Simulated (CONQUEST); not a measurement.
The system is SnSe.

```
CELL_PARAMETERS angstrom
4.25678 0.00000 0.00000
0.00000 4.25678 0.00000
0.00000 0.00000 6.02000
ATOMIC_POSITIONS crystal
Sn 0.00000 0.00000 0.00000
Sn 0.50000 0.50000 0.50000
Se 0.00000 0.00000 0.50000
Se 0.50000 0.50000 0.00000
```

Measurements of this composition are mostly on another form, of space group No. 62.

Program: CONQUEST 1.3. Alike in all runs: task single point; no spin polarisation; cell as given.

Question: Order these runs on this cell by their pressure, lowest first.
A. level PBE; potentials or basis PseudoDojo NC PBE, DZP, grid cutoff 120 Ha; k mesh 6 × 6 × 5; smearing fermi-dirac 0.05 eV
B. level LDA; potentials or basis PseudoDojo NC LDA, DZP, multi-site functions of range 6.5 bohr, grid cutoff 120 Ha; k mesh 5 × 5 × 4; smearing fermi-dirac 0.1 eV
C. level B86bPBE; potentials or basis PseudoDojo NC PBE, SZP, multi-site functions of range 8 bohr, grid cutoff 100 Ha; k mesh 5 × 5 × 4; smearing fermi-dirac 0.05 eV

Answer: B (-0.5 GPa), A (1.9 GPa), C (4.8 GPa).

Caveats: the basis of atomic orbitals isn't converged, which shifts pressures, moduli and gaps; multi-site functions contract the basis, which raises the energy a little and makes forces and stress less exact (some runs); the run breaks the cell's symmetry a little (some runs); the box holds several primitive cells, so bands are folded and the points are those of the box's own zone (some runs); the potentials were made for another functional, which shifts forces and pressure (some runs); the atomic basis is small (some runs).

Wall-clock times: PBE single point, 30 s on one thread of AMD EPYC 9B45 (Zen 5); LDA single point, 33 s on one thread of Intel Xeon 6975P-C (Granite Rapids); B86bPBE single point, 36 s on one thread of Intel Xeon 6975P-C (Granite Rapids). Launch command: `Conquest`. Each time covers all that its run computed. The hosts were shared with other jobs, which can slow a run.
